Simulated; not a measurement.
# AlN (F-43m): r²SCAN against PBEsol and LDA

```
CELL_PARAMETERS angstrom
0.00000 2.18490 2.18490
2.18490 0.00000 2.18490
2.18490 2.18490 0.00000
ATOMIC_POSITIONS crystal
Al 0.00000 0.00000 0.00000
N 0.25000 0.25000 0.25000
```

This cell (10.43 Å³ an atom) was relaxed by PAW under r²SCAN, and each functional gets its own cell relaxed so. Quantity: elastic moduli (Hill averages, relaxed ions; θ_D from sound speeds over directions). The structure is a database entry and needn't be the stable phase.

Runs: (1) r²SCAN, all-electron LAPW, scalar-relativistic; k mesh 8×8×8, strains of ±0.005, fixed occupations, basis error target 1 meV/atom. (2) PBEsol, all-electron LAPW, scalar-relativistic; k mesh 8×8×8, strains of ±0.003, fixed occupations, basis error target 0.5 meV/atom. (3) LDA, all-electron LAPW, scalar-relativistic; k mesh 8×8×8, strains of ±0.008, fixed occupations, basis error target 1 meV/atom.

Under r²SCAN: B = 210 GPa, G = 132 GPa, C11 = 308 GPa, C44 = 196 GPa, ν = 0.240, θ_D = 944 K.

Q: Which way does PBEsol move the volume, and by how much?

A: a = 4.377 Å, 10.48 Å³ an atom: 0.5 % larger.

Q: What does PBEsol give for these quantities?

A: 

```csv
quantity,r²SCAN,PBEsol,change
B,210 GPa,200 GPa,-5 %
G,132 GPa,119 GPa,-10 %
C11,308 GPa,286 GPa,-7 %
C44,196 GPa,179 GPa,-9 %
ν,0.240,0.252,+5 %
θ_D,944 K,897 K,-5 %
```

Q: Which way does LDA move the volume, and by how much?

A: a = 4.342 Å, 10.23 Å³ an atom: 1.9 % smaller.

Q: What does LDA give for these quantities?

A: 

```json
{"quantity": "B", "r²SCAN": "210 GPa", "LDA": "210 GPa", "change": "under 1 %"}
{"quantity": "G", "r²SCAN": "132 GPa", "LDA": "124 GPa", "change": "-6 %"}
{"quantity": "C11", "r²SCAN": "308 GPa", "LDA": "300 GPa", "change": "-2 %"}
{"quantity": "C44", "r²SCAN": "196 GPa", "LDA": "187 GPa", "change": "-4 %"}
{"quantity": "ν", "r²SCAN": "0.240", "LDA": "0.253", "change": "+6 %"}
{"quantity": "θ_D", "r²SCAN": "944 K", "LDA": "913 K", "change": "-3 %"}
```

Limits of these numbers: constants at zero field, no piezoelectric stiffening; this zinc-blende form is metastable at ambient conditions.

Wall times with 2 atoms in the input: LDA elastic-constant run, 2.1 min on one thread of Arm Neoverse V1; r2SCAN elastic-constant run, 2.2 min on one thread of Intel Xeon 6975P-C (Granite Rapids); PBEsol elastic-constant run, 2.2 min on one thread of AMD EPYC 7R43 (Zen 3). Launch command of the longest: `dft run input.yaml --threads 1 --pin off --max-ram 2560MiB --backend cpu --events-out ev --progress --plain --runs-dir out`. Each time covers all that its run computed. The hosts were shared with other jobs. The program was a development build.
